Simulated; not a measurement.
The system is ZrB.

```xyz
2
Lattice="0.0000 2.3250 2.3250 2.3250 0.0000 2.3250 2.3250 2.3250 0.0000" Properties=species:S:1:pos:R:3 pbc="T T T"
Zr    0.0000    0.0000    0.0000
B     2.3250    2.3250    2.3250
```

* Program: an electronic-structure code
* Task: single point
* Functional: PBEsol
* Potentials or basis: built-in PAW
* Cutoff: 420 eV (not typed: the program's choice for these potentials)
* k mesh: 10 × 10 × 10
* Occupations: fermi-dirac, width 0.05 eV
* Spin: no spin polarisation

On this cell: pressure 29.2 GPa; largest force zero by symmetry; band gap on the k mesh none (metal or under the smearing width).

The same run follows on a disturbed copy (atoms moved at random, drawn with an rms of 0.05 Å):

```
CELL_PARAMETERS angstrom
0.00000 2.32500 2.32500
2.32500 0.00000 2.32500
2.32500 2.32500 0.00000
ATOMIC_POSITIONS crystal
Zr 0.99841 0.00989 0.00417
B 0.50243 0.49132 0.51522
```

Question: What does the disturbed cell give?

Answer: The energy (extrapolated to zero smearing) moves by +6.4 meV/atom; pressure 29.3 GPa; largest force 0.504 eV/Å; band gap on the k mesh none (metal or under the smearing width).

Forces on the atoms (eV/Å):
```
Zr  -0.170  0.341 -0.330
B    0.170 -0.341  0.330
```

Stress tensor (GPa, compression positive):
```
29.18  0.07 -0.07
 0.07 29.43  0.13
-0.07  0.13 29.41
```

Caveats: the PAW data sets come from PBE, with cores solved anew for the run's functional, which leaves a small shift of forces and pressure; the pressure on the cell as given is tens of GPa (some runs).

Run times: of two timed runs behind this (PBEsol single point; inputs of 2 atoms), the shorter needed 1.3 s of wall time and the longer 18 s, on one thread of Intel Xeon at 2.3 GHz. Launch command: `dft run input.yaml --threads 1 --pin off --max-ram 3584MiB --backend cpu --events-out ev --progress --plain --runs-dir out`. The hosts were shared, so the times are rough. The program was a development build.
